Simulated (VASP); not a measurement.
# Settings for Cu₃N: self-consistent run

Cu₃N, Pm-3m (no. 221), 4 atoms in the cell. PBE; PAW potentials Cu, N (PBE set). VASP 6.6.1.

Wanted: energy within 0.2 meV/atom; levels at the zone centre within 0.003 eV.

What the run is for: comparing ways to start.

Levels at the zone centre: counted from the valence top at that point.

POSCAR:
```
Cu3N
1.0
    3.8070000000      0.0000000000      0.0000000000
    0.0000000000      3.8070000000      0.0000000000
    0.0000000000      0.0000000000      3.8070000000
Cu N
3 1
Direct
    0.0000000000      0.0000000000      0.5000000000
    0.0000000000      0.5000000000      0.0000000000
    0.5000000000      0.0000000000      0.0000000000
    0.0000000000      0.0000000000      0.0000000000
```

## How the run starts

| How the run starts | Energy less reference (meV/atom) | Levels at the zone centre, largest deviation (eV) | Time (s) |
|---|---|---|---|
| from scratch: 14 SCF iterations | 0.00 | 0.0000 | 56 |
| density of a coarse mesh (ICHARG 1): 14 + 9 SCF iterations (time of both runs) | 0.00 | 0.0002 | 48 |
| orbitals of a lower cutoff (ISTART 1): 14 + 7 SCF iterations (time of both runs) | 0.00 | 0.0000 | 76 |
| orbitals of a loose run: 11 + 6 SCF iterations (time of both runs) | 0.00 | 0.0001 | 52 |

Chosen: from scratch: 14 SCF iterations; no other choice that stays within half of the tolerance saves 30 % of the time.

The chosen settings are those of the reference run.

Values of the reference run: Levels at the zone centre: -0.0363, 0, 2.809 eV from the valence top at Gamma.

## The input

INCAR:
```
GGA      = PE             # functional
ISMEAR   = 0              # smearing method
SIGMA    = 0.03           # smearing width, eV
LWAVE    = F              # write WAVECAR
LCHARG   = F              # write CHGCAR
ISIF     = 2              # what is computed and relaxed
PREC     = Accurate       # precision mode
LASPH    = T              # aspherical terms in the spheres
LREAL    = F              # projectors in reciprocal space
ALGO     = Normal         # electronic algorithm
EDIFF    = 1E-6           # SCF threshold, eV
NELM     = 120            # most SCF steps
GGA_COMPAT= F            
ENCUT    = 520            # plane-wave cutoff, eV
EFERMI   = MIDGAP        
```

KPOINTS:
```
k-points
0
Gamma
  6 6 6
```

Commands:
```
cat potpaw_PBE.64/Cu/POTCAR potpaw_PBE.64/N/POTCAR > POTCAR
mpirun -np 1 vasp_std > vasp.out
```

The chosen input took VASP 6.6.1 56 s on 1 core (AMD EPYC 7571), a shared host.

## An input that fails: restart asked without its files

VASP's message: ERROR: charge density could not be read from file CHGCAR for ICHARG>10.

Changes against the starting input:
```
- NELM = 120
+ NELM = 60
+ ICHARG = 11
```
